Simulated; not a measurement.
A crystal relaxed with r2SCAN has space group Fd-3m:1 (No. 227) and a = 8.344 Å.

| atom | site | x | y | z |
| --- | --- | --- | --- | --- |
| Xx | 8a | 0.2500 | 0.2500 | 0.2500 |
| Co | 16d | 0.3750 | 0.6250 | 0.3750 |
| O | 32e | 0.3960 | 0.3960 | 0.3960 |

The r2SCAN gap is indirect, 1.53 eV (U to Γ–X (0.88 of the way from Γ)), below the direct gap of 1.56 eV at Γ–X (0.90 of the way from Γ). HSE06 gives an indirect gap of 3.74 eV, from K–Γ (0.33 of the way from K) to Γ–X (0.90 of the way from Γ); the least direct gap is 3.86 eV at Γ–X (0.88 of the way from Γ). PBE gives an indirect gap of 0.727 eV, from X–U (0.60 of the way from X) to Γ–X (0.90 of the way from Γ); the least direct gap is 0.733 eV at Γ–X (0.90 of the way from Γ). Least and direct gap differ so little that the kind isn't settled. Meshes: r2SCAN 6×6×6, HSE06 4×4×4, PBE 6×6×6. r2SCAN's ε∞ is 7.2 in all directions.

Question: Which element is Xx?
A. Hg
B. Cd
C. Mg
D. Zn

Answer: B. Xx is Cd: CdCo2O4 (Fd-3m) from a database structure. Cd has 4 O at 2.11 Å; Co has 6 O at 1.93 Å; O has 3 Co at 1.93 Å and 1 Cd at 2.11 Å.

No spin polarisation and no zero-point or thermal motion.

Spin-orbit coupling is left out.

Where an edge lies off the special points, it is a point of the mesh or the k point where a search put PBE's edge or least direct gap, reused for the other functionals, whose own edges may lie a little apart; PBE's own value is read along its path and can be a few hundredths of an eV high.

The meshes of the hybrids are coarse, so their gaps aren't converged to the digits shown.

For a response run the program warns that the ground state's bands aren't all converged, so ε∞ carries an extra error.

Cost: 7 timed runs behind this (inputs of 14 atoms) took 10 s to 1.8 min of wall time each (median 28 s), on one NVIDIA H100 GPU, with 2 threads of AMD EPYC 7R13 (Zen 3). For example: PBE band structure, 10 s; r2SCAN single point, 11 s; PBE relaxation, 12 s; r2SCAN relaxation, 28 s; HSE06 single point, 1.8 min. This isn't a like-for-like benchmark. The hosts were shared with other jobs. The program was a development build.
